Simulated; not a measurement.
# CuCl: response to strain, part 2 of 2

Aim: deform CuCl (zz strain of -3 %) and compute stress, forces and field gradients with LAPW, PAW and all-electron datasets made for the crystal.

DFT PBE; a database cell (COD). «Crystal datasets» are all-electron PAW datasets made for this crystal. Earlier steps stand in the parts before.

### Step 5. Datasets made for this crystal

The input, input.yaml:

```yaml
crystal:
  lattice:
    - [3.9100002906, 0.0, 0.0]
    - [-1.9550001453, 3.3861595805, 0.0]
    - [0.0, 0.0, 6.2274]
  atoms:
    - { symbol: Cu, position: [0.3333333333, 0.6666666667, 0.0] }
    - { symbol: Cu, position: [0.6666666667, 0.3333333333, 0.5] }
    - { symbol: Cl, position: [0.3333333333, 0.6666666667, 0.385] }
    - { symbol: Cl, position: [0.6666666667, 0.3333333333, 0.885] }
kpoints:
  mp_grid: { grid: [12, 12, 7] }
scf:
  occupations: { method: fermi_dirac, width: 0.03 }
hamiltonian:
  xc: pbe
  pseudopotentials: { kind: all_electron, datasets: crystal }
output:
  forces: true
  stress: true
  eigenvalues: true
  efg: { contact_densities: true }
```

The run is started by

```console
dft run input.yaml --threads 1 --pin off --max-ram 6144MiB --backend cpu --events-out ev --progress --plain --runs-dir out
```

Log:

```text
hamiltonian.pseudopotentials.datasets: crystal makes datasets for this crystal and solves the spheres of its atoms anew in each pass: cutoff 280.0 eV, the density's 1120.0 eV; for an error of 0.50 meV an atom under PBE, 2.0 meV for the cell; an energy difference from a run of another recipe may be off by several times the error for the cell, under r2SCAN by more, where some 0.1 meV an atom stays at smaller errors; Cl in spheres of 1.101 Å, 7 of its electrons in bands; Cu in spheres of 1.259 Å, 11 of its electrons in bands, 8 on its site; only band paths and densities of states list, in semicore columns, the levels of the semicore shells that are solved separately: 3s of Cu, 3p of Cu
Engine: dft
Pseudopotentials: kind: all_electron
Pseudopotential: Cu, paw, valence charge 19, recommended cutoff 280 eV (normal), Koelling and Harmon's equation, gaussian nucleus
Pseudopotential: Cl, paw, valence charge 7, recommended cutoff 280 eV (normal), Koelling and Harmon's equation, gaussian nucleus
Functional definition: PBE
  parameter kappa = 0.804
  parameter beta = 0.06672455060314922
  exchange = pbe_x(kappa = kappa, mu = beta*pi^2/3)
  correlation = pbe_c(beta = beta)
Crystal: 4 atoms, lattice volume = 82.450 Å³
Basis set: ecut = 280 eV, 881 PW (Γ), exchange–correlation on 48×48×72 points (8 copies of the dense FFT grid, shifted against one another)
Bands: 22, of which v1, the nominal top of the filled ones, is band 18 counted from 1 (17 counted from 0)
Symmetry: 12 space group operations
Space group: P63mc (ITA 186), of the structure as read, at distance tolerance 4.4e-5 Å
k-points: 76 of 1008 (time reversal used)
Non-local potential: Cu, projectors of the file, l = 0: 1, l = 1: 1, l = 2: 2
Non-local potential: Cl, projectors of the file, l = 0: 1, l = 1: 1, l = 2: 2
PAW form: soft (Blöchl's): semilocal exchange-correlation on the pseudo side does not see the compensation charge
PAW one-centre angular grid: Cu, 590 points (default); XC on its mesh's 1897 points in the sphere
PAW one-centre angular grid: Cl, 110 points (default); XC on its mesh's 1907 points in the sphere
Initial density: superposition of atomic densities (neutral atoms: chi_scale 0, normalization atom)
Initial wavefunctions: pseudopotential atomic-orbital guess
Functional: x = pbe(κ = 0.804, μ = 0.2195149727645171), c = pbe(β = 0.06672455060314922)
iter 1 solved again at ethr=4.33e-3 eV; its pass at ethr=1.00e-1 eV (dr2=1.56e0 eV) is discarded
SCF iter   1: F=—  HF=-115186.480167 eV  |F-HF|=—  |Δ(HF+E_count)|=         —  Δρ=3.70e-2  dr2=1.48e0  ethr=4.33e-3  ⟨swp⟩=3.7  Hψ=8823  notcnv=0
preconditioner: auto → Resta (q_TF=auto, 2.376 Å⁻¹)  ε∞=9.8  [insulator: Δε(μ)=0.090 eV  Ē_g=8.295 eV  σ=0.030 eV  W_gap=0.63  n_scr=22 (ndim 8)  ℏωp=24.5 eV  f_vac=0.034  D(μ)=0.12/eV (n_scr^D=0)  ε∞_Penn≈9.8]
SCF iter   2: F=—  HF=-115186.293289 eV  |F-HF|=—  |Δ(HF+E_count)|=   1.87e-1  Δρ=1.61e-2  dr2=1.64e-1  ethr=4.11e-3  ⟨swp⟩=3.1  Hψ=4395  notcnv=0  defer=1
SCF iter   3: F=—  HF=-115186.177928 eV  |F-HF|=—  |Δ(HF+E_count)|=   1.15e-1  Δρ=1.48e-2  dr2=2.08e-1  ethr=4.55e-4  ⟨swp⟩=4.1  Hψ=4850  notcnv=0  defer=1
SCF iter   4: F=—  HF=-115186.132002 eV  |F-HF|=—  |Δ(HF+E_count)|=   4.59e-2  Δρ=4.37e-3  dr2=1.64e-2  ethr=4.55e-4  ⟨swp⟩=3.1  Hψ=4629  notcnv=0  defer=3
SCF iter   5: F=—  HF=-115186.136196 eV  |F-HF|=—  |Δ(HF+E_count)|=   4.19e-3  Δρ=1.87e-3  dr2=2.81e-3  ethr=4.56e-5  ⟨swp⟩=3.5  Hψ=4199  notcnv=0  defer=8
iter 6 solved again at ethr=6.07e-7 eV; its pass at ethr=7.80e-6 eV (dr2=2.19e-4 eV) is discarded
SCF iter   6: F=—  HF=-115186.140264 eV  |F-HF|=—  |Δ(HF+E_count)|=   4.07e-3  Δρ=3.79e-4  dr2=2.10e-4  ethr=6.07e-7  ⟨swp⟩=2.5  Hψ=7087  notcnv=0  defer=3
SCF iter   7: F=—  HF=-115186.140462 eV  |F-HF|=—  |Δ(HF+E_count)|=   1.98e-4  Δρ=3.73e-4  dr2=1.03e-4  ethr=5.82e-7  ⟨swp⟩=3.1  Hψ=4008  notcnv=0  defer=4
SCF iter   8: F=—  HF=-115186.140520 eV  |F-HF|=—  |Δ(HF+E_count)|=   5.87e-5  Δρ=7.03e-5  dr2=5.09e-6  ethr=2.87e-7  ⟨swp⟩=3.1  Hψ=3887  notcnv=0  defer=3
SCF iter   9: F=—  HF=-115186.140535 eV  |F-HF|=—  |Δ(HF+E_count)|=   1.47e-5  Δρ=1.77e-5  dr2=4.12e-7  ethr=1.41e-8  ⟨swp⟩=3.2  Hψ=4271  notcnv=0  defer=2
SCF iter  10: F=-115186.140535 eV  HF=-115186.140535 eV  |F-HF|=7.33e-8  |Δ(HF+E_count)|=   5.18e-7  Δρ=7.25e-6  dr2=4.88e-8  ethr=1.15e-9  ⟨swp⟩=3.0  Hψ=3779  notcnv=0  defer=2
SCF 1 converged in 10 iterations: F = -115186.140536 eV  dr2 = 4.88e-8
  Residual-converged pass: ⟨swp⟩=4.0  Hψ=5129  notcnv=0  max |occ|·‖R‖ = 6.5e-6 eV (tolerance 6.7e-6 eV)  dr2=4.75e-8  dr2_onsite=6.89e-8  max |Δocc| = 8.4e-12
SCF converged after 10 iterations
Free energy (F): -115186.140536 eV
Harris-Foulkes:  -115186.140536 eV  (|F-HF|=7.33e-8)
Internal energy: -115186.140535 eV  (E = F + TS)
E sigma→0 (E₀):  -115186.140536 eV
Entropy (-TS):   -0.000001 eV (-0.000 meV/atom)
Past the cutoff: the bands carry plane waves up to 1.75 times it, of which those up to 1.5 times it add -0.000352 eV an atom, each by itself; the spheres take 0.000386 eV an atom off the energy for waves past 1.75 times it
By the cutoff:   a pressure is off by up to 0.008 GPa (1.2 times the spheres' own share and the shells' term, over an atom's volume, and 0.004 GPa: a bound that held against runs at twice the plane waves)
Past the cutoffs: a stress includes 0.0032 GPa for waves and charges beyond them, in addition to the slope of what the spheres take
In the spheres:  the bands' charges fall short by 1.0e-7 e at most (sound up to 1e-3), those of shells solved beside the bands by 5.2e-8 e (sound up to 5e-4)
Fermi energy:    7.483061 eV
--- Per-component energies (eV) ---
  The terms above E_closure are by the made datasets' own strengths, without shells solved beside the bands.
--- Forces (eV/Å), atoms counted from 1 ---
  atom   1  Cu     0.00000000     0.00000000     0.02828166
  atom   2  Cu     0.00000000    -0.00000000     0.02828166
  atom   3  Cl     0.00000000     0.00000000    -0.02826668
  atom   4  Cl     0.00000000    -0.00000000    -0.02826668
  max |Σ_I F_I| component: 3.00e-5 eV/Å
--- Stress (GPa, compression-positive) ---
       -1.685689       0.000000       0.000000
        0.000000      -1.685689       0.000000
        0.000000       0.000000      -0.672099
  P = ⅓ Tr σ = -1.3478 GPa (-13.478 kbar)
  It holds what live shells' own plane waves past their cutoff add
--- PAW observables at the nuclei: V_zz in 10²¹ V/m², potentials from the cell's mean, atoms counted from 1 ---
  atom   1  Cu V_zz =    +0.308393   η = 0.0000   by run symmetry: allowed
            electrostatic potential = -3753.712886 V   contact ρ = 147605.935412 e/Å³
  atom   2  Cu V_zz =    +0.308393   η = 0.0000   by run symmetry: allowed
            electrostatic potential = -3753.712886 V   contact ρ = 147605.935412 e/Å³
  atom   3  Cl V_zz =    -1.089148   η = 0.0000   by run symmetry: allowed
            electrostatic potential = -1774.114289 V   contact ρ = 24119.682846 e/Å³
  atom   4  Cl V_zz =    -1.089148   η = 0.0000   by run symmetry: allowed
            electrostatic potential = -1774.114289 V   contact ρ = 24119.682846 e/Å³
--- Band table (eV; the first three rows and the last of 76) ---
  k-point 0: bands = ["-9.6676", "-9.2374", "0.8392", "2.3018", "2.3018", "2.3749", "2.3749", "2.5613", "5.7246", "5.7246", "5.9280", "5.9280", "5.9860", "6.7298", "6.7298", "7.0217", "7.2041", "7.2041", "7.6988", "9.6794"]
  k-point 1: bands = ["-9.6476", "-9.2601", "0.9049", "2.3046", "2.3046", "2.3704", "2.3704", "2.4423", "5.7378", "5.7378", "5.9223", "5.9223", "6.0361", "6.7489", "6.7489", "6.9072", "7.1776", "7.1776", "7.9638", "9.6803"]
  k-point 2: bands = ["-9.5908", "-9.3229", "1.0956", "2.1394", "2.3129", "2.3129", "2.3584", "2.3584", "5.7735", "5.7735", "5.9031", "5.9031", "6.1713", "6.7286", "6.8059", "6.8059", "7.1046", "7.1046", "8.5115", "9.6514"]
  k-point 75: bands = ["-9.1661", "-9.1661", "1.0277", "1.0277", "1.6532", "1.7607", "2.5089", "2.5089", "5.6450", "5.6825", "5.9052", "5.9052", "6.0934", "6.1259", "6.1265", "6.1265", "6.4607", "6.4607", "11.5762", "11.5762"]
```

Run time: 22 s. Hardware: 1 thread of Intel Xeon 6975P-C (Granite Rapids), shared host; peak memory 0.95 GiB.

This run gives: pressure -1.35 GPa; gap on the k mesh 0.49 eV; largest force 0.028 eV/Å; Vzz Cu1 0.31 (η = 0.00), Cl3 -1.09 (η = 0.00) (10²¹ V/m²).

### Step 6. Stress and forces compared

Stress (GPa, compression positive):

```
          method     xx     yy     zz    yz    xz    xy
            LAPW  -1.68  -1.68  -0.67  0.00  0.00  0.00
             PAW  -1.72  -1.72  -0.70  0.00  0.00  0.00
crystal datasets  -1.69  -1.69  -0.67  0.00  0.00  0.00
```

Forces (eV/Å):

```
atom  LAPW x  LAPW y  LAPW z  PAW x  PAW y   PAW z  crystal datasets x  crystal datasets y  crystal datasets z
 Cu1   0.000   0.000   0.028  0.000  0.000   0.028               0.000               0.000               0.028
 Cu2   0.000   0.000   0.028  0.000  0.000   0.028               0.000               0.000               0.028
 Cl3   0.000   0.000  -0.028  0.000  0.000  -0.028               0.000               0.000              -0.028
 Cl4   0.000   0.000  -0.028  0.000  0.000  -0.028               0.000               0.000              -0.028
```

| method | pressure (GPa) | gap on the k mesh (eV) | largest force (eV/Å) | Vzz Cu1 (10²¹ V/m²) | Vzz Cl3 (10²¹ V/m²) | SCF cycles, all passes |
| --- | --- | --- | --- | --- | --- | --- |
| LAPW | -1.35 | 0.49 | 0.028 | – | – | 10 |
| PAW | -1.38 | 0.49 | 0.028 | 0.32 | -1.10 | 7 |
| crystal datasets | -1.35 | 0.49 | 0.028 | 0.31 | -1.09 | 10 |

### Step 7. What came out

This closing draws on all 2 parts.

```
                                 quantity                                              value
                                 pressure  LAPW -1.35, PAW -1.38, crystal datasets -1.35 GPa
largest shear or deviatoric stress (LAPW)                                           0.68 GPa
```

What this shows: The largest part of the stress beyond the pressure is 0.68 GPa in size, in the zz component; the atoms are carried along and not relaxed. No run of the undeformed cell stands beside it, so the pressure holds what the given cell had before the change. PAW: stress within 0.03 GPa of LAPW, forces within 1 meV/Å. Crystal datasets: stress within 0.01 GPa of LAPW, forces within 1 meV/Å.
